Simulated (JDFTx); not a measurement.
ScS: equation of state with PBE

ScS:

```
Sc S
1.0
     0.00000    2.58300    2.58300
     2.58300    0.00000    2.58300
     2.58300    2.58300    0.00000
Sc S
1 1
Direct
  0.50000 0.50000 0.50000
  0.00000 0.00000 0.00000
```

```json
{"Program": "JDFTx 1.7.0 (patched build)", "Task": "equation of state", "Functional": "PBE", "Potentials or basis": "PseudoDojo-SR-PBE-0.5-standard", "Cutoff": "1061 eV", "Density cutoff": "4245 eV", "k mesh": "9 × 9 × 9", "Occupations": "fermi-dirac, width 0.05 eV", "Spin": "no spin polarisation", "Bands": "14", "Density cutoff over wavefunction cutoff": "4", "Max SCF steps": "100", "SCF threshold on the energy": "1e-08 Ha", "Solver of the electrons": "scf"}
```

```json
{
  "Equilibrium volume": "17.74 Å³/atom",
  "Bulk modulus": "100 GPa",
  "Pressure derivative of the bulk modulus": "4.2"
}
```

Energy against volume, from the lowest point:
| volume (Å³/atom) | energy (meV/atom) |
| --- | --- |
| 16.199 | 48.47 |
| 16.544 | 27.98 |
| 16.889 | 13.46 |
| 17.233 | 4.31 |
| 17.578 | 0.00 |
| 17.923 | 0.07 |
| 18.267 | 4.09 |

PBE usually gives volumes a little too large and moduli too small. Zero-point motion and thermal expansion aren't in these numbers.
